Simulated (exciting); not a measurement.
Input of an exciting sodium run:

The input input.xml:

```xml
<input>
  <title>ZnAg</title>
  <structure speciespath="./" tshift="false">
    <crystal scale="1">
      <basevect>5.963975649319 0.000000000000 0.000000000000</basevect>
      <basevect>0.000000000000 5.963975649319 0.000000000000</basevect>
      <basevect>0.000000000000 0.000000000000 5.963975649319</basevect>
    </crystal>
    <species speciesfile="Ag.xml" rmt="2.3">
      <atom coord="0.000000000000 0.000000000000 0.000000000000"/>
    </species>
    <species speciesfile="Zn.xml" rmt="2">
      <atom coord="0.500000000000 0.500000000000 0.500000000000"/>
    </species>
  </structure>
  <groundstate do="fromscratch" ngridk="8 8 8" rgkmax="9" gmaxvr="14" lmaxapw="10" lmaxmat="10" lmaxvr="8" stype="Gaussian" swidth="0.00183747" nempty="14" ValenceRelativity="iora*" epsengy="1e-05" epspot="1e-05" maxscl="60" tforce="true" outputlevel="low">
    <libxc exchange="XC_GGA_X_RPBE" correlation="XC_GGA_C_PBE"/>
  </groundstate>
  <properties>
    <chargedensityplot>
      <plot3d>
        <box grid="16 16 16">
          <origin coord="0 0 0"/>
          <point coord="1 0 0"/>
          <point coord="0 1 0"/>
          <point coord="0 0 1"/>
        </box>
      </plot3d>
    </chargedensityplot>
    <elfplot>
      <plot3d>
        <box grid="16 16 16">
          <origin coord="0 0 0"/>
          <point coord="1 0 0"/>
          <point coord="0 1 0"/>
          <point coord="0 0 1"/>
        </box>
      </plot3d>
    </elfplot>
    <exccplot>
      <plot3d>
        <box grid="16 16 16">
          <origin coord="0 0 0"/>
          <point coord="1 0 0"/>
          <point coord="0 1 0"/>
          <point coord="0 0 1"/>
        </box>
      </plot3d>
    </exccplot>
  </properties>
</input>
```

Potentials or basis: all-electron LAPW+lo, shipped species files, valence relativity iora*.

Run with:

```sh
$ OMP_NUM_THREADS=1 exciting_smp
```

Question: Predict the band gap on the k mesh.

Answer: None (metal or under the smearing width).

Run time: the RPBE single point behind this (2 atoms in its input) took 1.7 min on one thread of Arm Neoverse V2. The host was shared with other jobs.
